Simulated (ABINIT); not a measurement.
# TiSe2 (P-3m1) in ABINIT: convergence with smearing width

Aim: find how far smearing width must go before the results for TiSe2 settle, at PBEsol. This setting moves, with any that are tied to it; all else stays.

The COD entry that gives the cell may itself be a prediction, so a difference from it is no test against experiment.

Everything below comes from runs of ABINIT 10.8.3 (patched build). Logs are shortened: lines on timing, memory, paths and dates and some standing lists are left out, and cuts for length are marked. The log counts tension as positive stress, the text compression.

## Step 1: Starting point

The structure is trigonal, space group P-3m1 (No. 164). Conventional cell: a = 3.536 Å, b = 3.536 Å, c = 6.004 Å, α = 90.00°, β = 90.00°, γ = 120.00°. Se (site symmetry 3m) has 3 Ti at 2.55 Å as nearest neighbours. Ti (site symmetry -3m) is surrounded by 6 Se at 2.55 Å.

## Step 2: With smearing width 0.272 eV

Input file run.abi:

```
pp_dirpath "./"
pseudos "Se.GGA_PBE-JTH.xml, Ti.GGA_PBE-JTH.xml"

acell 3*1.0
rprim
     6.6820715767     0.0000000000     0.0000000000
    -3.3410357883     5.7868437353     0.0000000000
     0.0000000000     0.0000000000    11.3459156523
ntypat 2
znucl 34 22
natom 3
typat 1 1 2
xred
     0.6666666667     0.3333333333     0.7448000000
     0.3333333333     0.6666666667     0.2552000000
     0.0000000000     0.0000000000     0.0000000000

ecut 15.0
pawecutdg 30.0
pawxcdev 0

kptopt 1
ngkpt 9 9 5
nshiftk 1
shiftk 0.0 0.0 0.0

ixc -116133

nband 16
occopt 4
tsmear 0.00999582

nstep 100
tolvrs 1.0e-9

iomode 3
prtwf 0
prtden 0
prteig 0
prtebands 0
enunit 1
```

Potentials or basis: JTH PAW PBE v2.0.

Command:

```bash
> abinit run.abi > log 2>&1
```

Wall time 44 s (1 thread of Arm Neoverse V1, shared host); peak memory 0.13 GiB.

Results (log left out):

* Free energy: -2119.2833 eV
* Pressure: -2.2 GPa
* Largest force: 0.078 eV/Å
* Band gap on the k mesh: none (metal or under the smearing width)
* Valence electrons inside the program's atomic spheres: Se 3.97; Ti 10.12

## Step 3: With smearing width 0.2 eV

Changes to run.abi since step 2:

```diff
@@ -30,3 +30,3 @@
 occopt 4
-tsmear 0.00999582
+tsmear 0.00734986
```

Potentials or basis: JTH PAW PBE v2.0.

Command:

```bash
> abinit run.abi > log 2>&1
```

It took 43 s on 1 thread of Arm Neoverse V1, shared host; peak memory 0.13 GiB.

The run converged. Its results:

| Quantity | Value |
| --- | --- |
| Free energy | -2119.2829 eV |
| Pressure | -2.2 GPa |
| Largest force | 0.081 eV/Å |
| Band gap on the k mesh | none (metal or under the smearing width) |
| Valence electrons inside the program's atomic spheres | Se 3.97; Ti 10.12 |

## Step 4: With smearing width 0.136 eV

Changes to run.abi since step 3:

```diff
@@ -30,3 +30,3 @@
 occopt 4
-tsmear 0.00734986
+tsmear 0.00499791
```

Command:

```bash
> abinit run.abi > log 2>&1
```

It took 44 s on 1 thread of Arm Neoverse V1, shared host; peak memory 0.13 GiB.

It converged, with:

- Free energy: -2119.2827 eV
- Pressure: -2.2 GPa
- Largest force: 0.077 eV/Å
- Band gap on the k mesh: none (metal or under the smearing width)
- Valence electrons inside the program's atomic spheres: Se 3.97; Ti 10.12

## Step 5: With smearing width 0.1 eV

Changes to run.abi since step 4:

```diff
@@ -30,3 +30,3 @@
 occopt 4
-tsmear 0.00499791
+tsmear 0.00367493
```

Command:

```bash
> abinit run.abi > log 2>&1
```

It took 43 s on 1 thread of Arm Neoverse V1, shared host; peak memory 0.13 GiB.

Results (log left out):

```yaml
Free_energy: -2119.2825 eV
Pressure: -2.2 GPa
Largest_force: 0.074 eV/Å
Band_gap_on_the_k_mesh: none (metal or under the smearing width)
Valence_electrons_inside_the_program's_atomic_spheres: Se 3.97; Ti 10.12
```

## Step 6: With smearing width 0.05 eV

Changes to run.abi since step 5:

```diff
@@ -30,3 +30,3 @@
 occopt 4
-tsmear 0.00367493
+tsmear 0.00183747
```

Potentials or basis: JTH PAW PBE v2.0.

Command:

```bash
> abinit run.abi > log 2>&1
```

Wall time 46 s (1 thread of Arm Neoverse V1, shared host); peak memory 0.13 GiB.

It converged, with:

```
Free energy                                           : -2119.2821 eV
Pressure                                              : -2.2 GPa
Largest force                                         : 0.073 eV/Å
Band gap on the k mesh                                : none (metal or under the smearing width)
Valence electrons inside the program's atomic spheres : Se 3.97; Ti 10.12
```

## Step 7: With smearing width 0.025 eV

Changes to run.abi since step 6:

```diff
@@ -30,3 +30,3 @@
 occopt 4
-tsmear 0.00183747
+tsmear 0.00091873
```

Command:

```bash
> abinit run.abi > log 2>&1
```

Run time: 43 s. Hardware: 1 thread of Arm Neoverse V1, shared host; peak memory 0.13 GiB.

Results (log left out):

```yaml
Free_energy: -2119.2819 eV
Pressure: -2.2 GPa
Largest_force: 0.072 eV/Å
Band_gap_on_the_k_mesh: none (metal or under the smearing width)
Valence_electrons_inside_the_program's_atomic_spheres: Se 3.97; Ti 10.12
```

## Step 8: With smearing width 0.01 eV

Changes to run.abi since step 7:

```diff
@@ -30,3 +30,3 @@
 occopt 4
-tsmear 0.00091873
+tsmear 0.00036749
```

Potentials or basis: JTH PAW PBE v2.0.

Command:

```bash
> abinit run.abi > log 2>&1
```

run.abo:

```text
.Version 10.8.3 of ABINIT
 Symmetries : space group P-3 m 1 (#164); Bravais hP (primitive hexag.)
================================================================================
 Values of the parameters that define the memory need of the present run
     intxc =       0    ionmov =       0      iscf =      17    lmnmax =      18
     lnmax =       6     mgfft =      40  mpssoang =       3    mqgrid =    3001
     natom =       3  nloc_mem =       2    nspden =       1   nspinor =       1
    nsppol =       1      nsym =      12    n1xccc =       1    ntypat =       2
    occopt =       4   xclevel =       2
       mpw =        1230          nfft =       23040          nkpt =          50
 PAW method is used; the additional fine FFT grid is defined by:
   mgfftf=        60    nfftf =     77760
================================================================================
================================================================================

--------------------------------------------------------------------------------
------------- Echo of variables that govern the present computation ------------
--------------------------------------------------------------------------------
 -outvars: echo values of preprocessed input variables --------
            acell      1.0000000000E+00  1.0000000000E+00  1.0000000000E+00 Bohr
              amu      7.89600000E+01  4.78800000E+01
             ecut      1.50000000E+01 Hartree
           enunit           1
              ixc     -116133
         kptrlatt        9    0    0      0    9    0      0    0    5
          kptrlen      5.67295783E+01
            natom           3
            nband          16
            ngfft          24      24      40
          ngfftdg          36      36      60
             nkpt          50
            nstep         100
             nsym          12
           ntypat           2
           occopt           4
        pawecutdg      3.00000000E+01 Hartree
         pawxcdev           0
           prtden           0
        prtebands           0
           prteig           0
            prtwf           0
            rprim      6.6820715767E+00  0.0000000000E+00  0.0000000000E+00
                      -3.3410357883E+00  5.7868437353E+00  0.0000000000E+00
                       0.0000000000E+00  0.0000000000E+00  1.1345915652E+01
          spgroup         164
           tolvrs      1.00000000E-09
           tsmear      3.67490000E-04 Hartree
            typat      1  1  2
           useylm           1
           xangst      1.7679999988E+00  1.0207552752E+00  4.4717791970E+00
                       1.7639177287E-11  2.0415105505E+00  1.5322207990E+00
                       0.0000000000E+00  0.0000000000E+00  0.0000000000E+00
            xcart      3.3410357884E+00  1.9289479118E+00  8.4504379778E+00
                       3.3333214158E-11  3.8578958235E+00  2.8954776745E+00
                       0.0000000000E+00  0.0000000000E+00  0.0000000000E+00
             xred      6.6666666667E-01  3.3333333333E-01  7.4480000000E-01
                       3.3333333333E-01  6.6666666667E-01  2.5520000000E-01
[... 132 lines left out ...]
    1      -0.000000000000      0.000000000000     -0.015774080094
    2      -0.000000000000     -0.000000000000      0.015774080094
    3       0.000000000000      0.000000000000      0.000000000000

 cartesian coordinates (angstrom) at end:
    1      1.76799999881555     1.02075527523336     4.47177919698477
    2      0.00000000001764     2.04151055046672     1.53222079896685
    3      0.00000000000000     0.00000000000000     0.00000000000000

 cartesian forces (hartree/bohr) at end:
    1      0.00000000000000    -0.00000000000000     0.00139028709337
    2      0.00000000000000     0.00000000000000    -0.00139028709337
    3     -0.00000000000000    -0.00000000000000    -0.00000000000000
 frms,max,avg= 6.5538762E-04 1.3902871E-03   0.000E+00  0.000E+00  0.000E+00 h/b

 cartesian forces (eV/Angstrom) at end:
    1      0.00000000000000    -0.00000000000000     0.07149143677537
    2      0.00000000000000     0.00000000000000    -0.07149143677537
    3     -0.00000000000000    -0.00000000000000    -0.00000000000000
 frms,max,avg= 3.3701386E-02 7.1491437E-02   0.000E+00  0.000E+00  0.000E+00 e/A
 length scales=  1.000000000000  1.000000000000  1.000000000000 bohr
              =  0.529177210544  0.529177210544  0.529177210544 angstroms
 Fermi (or HOMO) energy (eV) =   2.40548   Average Vxc (eV)= -10.30932
 Eigenvalues (   eV  ) for nkpt=  50  k points:
 kpt#   1, nband= 16, wtk=  0.00247, kpt=  0.0000  0.0000  0.0000 (reduced coord)
 -54.94441  -31.27441  -31.26483  -31.26483  -11.57387  -10.12860   -2.99667    0.09220
   0.09220    2.59418    2.85096    2.85096    2.88866    2.88866    3.02391    5.73757
 prteigrs : prtvol=0 or 1, do not print more k-points.

--- !EnergyTerms
iteration_state     : {dtset: 1, }
comment             : Components of total free energy in Hartree
kinetic             :  1.45091695563604E+01
hartree             :  2.29083430014727E+01
xc                  : -1.57478053108992E+01
Ewald energy        : -4.92603648007054E+01
psp_core            :  4.80764718935629E+00
local_psp           : -6.15660396402721E+01
PAW spherical_terms :  6.46687885843458E+00
internal            : -7.78821711462528E+01
'-kT*entropy'       : -5.16120109631166E-07
total_energy        : -7.78821716623729E+01
total_energy_eV     : -2.11928185478063E+03
...

--- !EnergyTermsDC
iteration_state     : {dtset: 1, }
comment             : '"Double-counting" decomposition of free energy'
band_energy         : -1.25980879223416E+01
Ewald energy        : -4.92603648007054E+01
psp_core            :  4.80764718935629E+00
xc_dc               : -2.78234362918608E+01
PAW spherical_terms :  6.99206948079267E+00
internal            : -7.78821723447587E+01
'-kT*entropy'       : -5.16120109631166E-07
total_energy_dc     : -7.78821728608789E+01
total_energy_dc_eV  : -2.11928188739363E+03
...

--- !EnergyTermsWithPAWCore
iteration_state     : {dtset: 1, }
comment             : 'Components of total free energy, including PAW core contributions'
Total energy        : -5.70988008285973E+03
Total energy DC     : -5.70988008405823E+03
Total energy (eV)   : -1.55373752352930E+05
Total energy DC (eV): -1.55373752385543E+05
...

 Cartesian components of stress tensor (hartree/bohr^3)
  sigma(1 1)=  9.10024405E-05  sigma(3 2)=  0.00000000E+00
  sigma(2 2)=  9.10024406E-05  sigma(3 1)=  0.00000000E+00
  sigma(3 3)=  4.26338459E-05  sigma(2 1)= -9.54673453E-14

-Cartesian components of stress tensor (GPa)         [Pressure= -2.2030E+00 GPa]
- sigma(1 1)=  2.67738423E+00  sigma(3 2)=  0.00000000E+00
- sigma(2 2)=  2.67738424E+00  sigma(3 1)=  0.00000000E+00
- sigma(3 3)=  1.25433105E+00  sigma(2 1)= -2.80874627E-09

== END DATASET(S) ==============================================================
================================================================================

 -outvars: echo values of variables after computation  --------
            acell      1.0000000000E+00  1.0000000000E+00  1.0000000000E+00 Bohr
           etotal     -7.7882172861E+01
            fcart      6.7160939345E-30 -1.0857108195E-28  1.3902870934E-03
                       3.6938516640E-29  1.2989754447E-28 -1.3902870934E-03
                      -4.3654610574E-29 -2.1326462525E-29 -0.0000000000E+00
            rprim      6.6820715767E+00  0.0000000000E+00  0.0000000000E+00
                      -3.3410357883E+00  5.7868437353E+00  0.0000000000E+00
                       0.0000000000E+00  0.0000000000E+00  1.1345915652E+01
           strten      9.1002440461E-05  9.1002440569E-05  4.2633845881E-05
                       0.0000000000E+00  0.0000000000E+00 -9.5467345260E-14
           xangst      1.7679999988E+00  1.0207552752E+00  4.4717791970E+00
                       1.7639177287E-11  2.0415105505E+00  1.5322207990E+00
                       0.0000000000E+00  0.0000000000E+00  0.0000000000E+00
             xred      6.6666666667E-01  3.3333333333E-01  7.4480000000E-01
                       3.3333333333E-01  6.6666666667E-01  2.5520000000E-01
                       0.0000000000E+00  0.0000000000E+00  0.0000000000E+00
 Calculation completed.
```

Run time: 43 s. Hardware: 1 thread of Arm Neoverse V1, shared host; peak memory 0.13 GiB.

Results:

* Free energy: -2119.2819 eV
* Pressure: -2.2 GPa
* Largest force: 0.071 eV/Å
* Band gap on the k mesh: none (metal or under the smearing width)
* Valence electrons inside the program's atomic spheres: Se 3.97; Ti 10.12

## Step 9: The series at a glance

```csv
smearing width,energy less the tightest run (meV/atom),largest force (eV/Å),SCF cycles,CPU time (s),peak memory (GiB)
0.272 eV,-0.47,0.078,13,44,0.13
0.2 eV,-0.34,0.081,13,43,0.13
0.136 eV,-0.28,0.077,13,44,0.13
0.1 eV,-0.20,0.074,13,43,0.13
0.05 eV,-0.06,0.073,14,46,0.13
0.025 eV,-0.02,0.072,13,43,0.13
0.01 eV,0.00,0.071,13,43,0.13
```

Against the tightest run, the energy stays within 1 meV/atom from 0.272 eV on; the largest force stays within 0.005 eV/Å from 0.1 eV on. Narrower smearing needs a denser k mesh, so at a fixed mesh the narrowest width isn't the most accurate. The tightest run that finished is the yardstick and may itself not be fully converged.

Caveats: the PAW data sets were made with another functional, which shifts forces and pressure a little; this functional lacks dispersion, which binds the layers, so the pressure and a relaxed spacing across them are unreliable.
